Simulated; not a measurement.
GdPt₂Si₂

Level of theory: DFT, PBE, scalar-relativistic, collinear spin; plane waves to 420 eV with PAW datasets, 6×6×4 k-mesh, Gaussian smearing of 0.05 eV; PAW files: the program's generated set soft_2.

```
CELL_PARAMETERS angstrom
4.21925 0.00000 0.00000
0.00000 4.21925 0.00000
0.00000 0.00000 9.88933
ATOMIC_POSITIONS crystal
Gd 0.00000 0.50000 0.74619
Gd 0.50000 0.00000 0.25381
Si 0.00000 0.00000 0.50000
Si 0.50000 0.50000 0.50000
Si 0.00000 0.50000 0.13358
Si 0.50000 0.00000 0.86642
Pt 0.00000 0.00000 0.00000
Pt 0.50000 0.50000 0.00000
Pt 0.00000 0.50000 0.37710
Pt 0.50000 0.00000 0.62290
```

The chain of runs began from a cell as deposited in COD, expanded in volume.

Magnetic state: ferromagnetic, site spin moments Gd 6.98; Pt 0.08 μB.

The run above is the reference. The same cell was run again with other input settings; several of them aren't fit for production, so the rows show the settings' effect and aren't properties of the material.

| keys changed | outcome | ΔE (meV/atom) | P (GPa) | gap on the mesh (eV) | cell moment (μB) | largest force component (eV/Å) | SCF iterations | rough core-seconds | new warnings |
| --- | --- | --- | --- | --- | --- | --- | --- | --- | --- |
| none (reference) | converged | 0.0 | 0.0 | metal | 14.35 | 0.001 | – | – | – |
| hamiltonian.hubbard: {"sites": [{"species": "Gd", "l": "f", "u_eff": 6.0}], "double_counting": "fll"} | converged | – | 0.1 | metal | 14.70 | 0.014 | 13 | 100 | filled band counts differ across k points |
| basis.ecutwfc: 420 → "500 eV"; hamiltonian.xc: "pbe" → "rpbe"; scf.n_extra_bands: 32 | converged | – | 2.8 | metal | 14.35 | 0.030 | 14 | 90 | – |
| hamiltonian.xc: "pbe" → "revpbe"; scf.eigensolver.kind: "davidson"; scf.occupations.method: "gaussian" → "fermi_dirac"; scf.occupations.width: 0.05 → 0.005 | converged | – | 2.0 | metal | 14.49 | 0.028 | 15 | 130 | – |
| scf.occupations.method: "gaussian" → "cold"; scf.occupations.width: 0.05 → 0.2; basis.xc_grid: 2 | converged | -0.5 | 0.1 | metal | 14.14 | 0.019 | 17 | 90 | – |
| scf.algorithm: "density_mixing"; basis.xc_grid: 1 | converged | 0.0 | 0.0 | metal | 14.35 | 0.002 | 14 | 70 | – |

ΔE is the energy with the smearing extrapolated to zero. It is left out where the change alters the Hamiltonian or the spin treatment. The varied runs start from atomic densities (corrected by the program's trained start where that serves), with the default search for lower states unless a row changes it, while the reference went on from a saved state, so a magnet may end in another state whatever the setting.

What happens with these changes: basis.ecutwfc: 420 → "400 eV"; hamiltonian.xc: "pbe" → "lda"?

outcome converged, P (GPa) -8.4, gap on the mesh (eV) metal, cell moment (μB) 14.19, largest force component (eV/Å) 0.140, SCF iterations 14, rough core-seconds 70, new warnings cutoff below recommended.

What happens with these changes: scf.lower_state_search: "standard"; basis.ecutwfc: 420 → "58.8 Ry"?

outcome converged, ΔE (meV/atom) -1.5, P (GPa) 0.0, gap on the mesh (eV) metal, cell moment (μB) 14.35, largest force component (eV/Å) 0.002, SCF iterations 13, rough core-seconds 210.

2 further runs (cut off, refused for memory, with changed atoms or starts, or in doubt) are left out.

Of the reference: Without a U the 4f levels of Gd lie too near the Fermi level, so their share of the states there, and what hangs on it, is overstated. For elements this heavy, spin–orbit coupling would shift levels and gaps; it isn't included here. The run wasn't fully tested for a lower electronic state. Site moments are of spin, integrated over atomic spheres.

Hardware used for the timed runs behind this: 4 threads of Arm Neoverse V2. The hosts were shared with other jobs. The program was a development build.
